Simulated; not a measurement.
Runs of the program on SbAs. The structure is trigonal, space group R3m (No. 160). Conventional cell: a = 4.065 Å, b = 4.065 Å, c = 11.150 Å, α = 90.00°, β = 90.00°, γ = 120.00°. Around Sb (site symmetry 3m) lie 3 As at 2.73 Å. As (site symmetry 3m) is surrounded by 3 Sb at 2.73 Å. The cell is a database's computed one.

| task | cell | k mesh | cutoff (eV) | smearing | basis error allowed | mesh quality | gap on the mesh (eV) | pressure (GPa) | largest force (eV/Å) |
| --- | --- | --- | --- | --- | --- | --- | --- | --- | --- |
| single point | as given | 3 × 3 × 3 | 211 | fermi-dirac 0.04 eV | 0.004 eV/atom | coarse | (a) | 1.1 | 0.05 |
| relaxation of cell and atoms | relaxed | 8 × 8 × 8 | - | fermi-dirac 0.05 eV | 0.001 eV/atom | not flagged | - | 0.0 | - |
| single point | as given | 8 × 8 × 8 | 251 | gaussian 0.015 eV | 0.001 eV/atom | not flagged | none | 1.2 | 0.16 |
| single point | as given | 8 × 8 × 8 | 251 | gaussian 0.02 eV | 0.001 eV/atom | not flagged | none | 1.2 | 0.16 |
| single point | as given | 8 × 8 × 8 | 251 | gaussian 0.013 eV | 0.001 eV/atom | not flagged | none | 1.2 | 0.16 |

Alike in all rows: level PBE; potentials or basis all-electron LAPW, scalar-relativistic; no spin polarisation.

Fill in the values left out.

(a) 1.37.

Caveats: some runs use coarse meshes; spin-orbit coupling is left out, which moves the levels of the heavy elements (some runs); an odd mesh through Γ misses points on the zone boundary, where band edges often lie (some runs).

A k mesh can miss the band edges, and the runs leave out spin-orbit coupling on As, Sb.

A gap of «none» marks a metal or a gap under the smearing width.

Wall-clock times with 2 atoms in the input: PBE single point (4 runs), 3.2 to 33 s each; PBE cell relaxation, 1.9 min. They ran on one thread of Arm Neoverse V1. Launch command: `dft run input.yaml --threads 1 --pin off --max-ram 3072MiB --backend cpu --events-out ev --progress --plain --runs-dir out`. Each time covers all that its run computed. The hosts were shared with other jobs. The program was a development build.
